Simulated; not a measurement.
YHSe: the effect of functional

The system is YHSe.

```
CELL_PARAMETERS angstrom
3.84093 0.00000 0.00000
-1.92047 3.32634 0.00000
0.00000 0.00000 3.91555
ATOMIC_POSITIONS crystal
Y 0.00000 0.00000 0.00000
Se 0.66667 0.33333 0.50000
H 0.33333 0.66667 0.00000
```

The cell comes from a database or a generator and needn't be the stable form of this composition.

Alike in all runs:

- Program: an electronic-structure code
- Task: band structure
- Potentials or basis: built-in PAW
- k mesh: 5 × 5 × 4
- Occupations: fermi-dirac, width 0.05 eV
- Spin: no spin polarisation

```tsv
functional	cutoff	gap on the mesh (eV)	pressure (GPa)
LDA	420 eV (not typed: the program's choice for these potentials)	1.36	-5.5
PBEsol	420 eV (not typed: the program's choice for these potentials)	1.40	-3.3
r2SCAN	500 eV (not typed: the program's choice for these potentials)	2.05	0.0
HSE06	420 eV (not typed: the program's choice for these potentials)	2.30	-0.9
PBE0	420 eV (not typed: the program's choice for these potentials)	?	?
r2SCAN0	500 eV (not typed: the program's choice for these potentials)	3.29	-0.6
```

Q: What does the run with functional PBE0 give?

A: gap on the mesh 2.94 eV; pressure -0.8 GPa.

Caveats: the PAW data sets come from PBE, with cores solved anew for the run's functional, which leaves a small shift of forces and pressure; the thresholds are loose for stress (some runs).

Wall-clock times with 3 atoms in the input: PBEsol band structure, 3.9 s; LDA band structure, 5.8 s; r2SCAN band structure, 8 s; PBE0 band structure, 2.8 min; HSE06 band structure, 2.9 min; r2SCAN0 band structure, 3.5 min. They ran on 2 threads of Arm Neoverse V1. The times give a sense of scale, and aren't a controlled comparison. The hosts were shared, and the program was a development build.
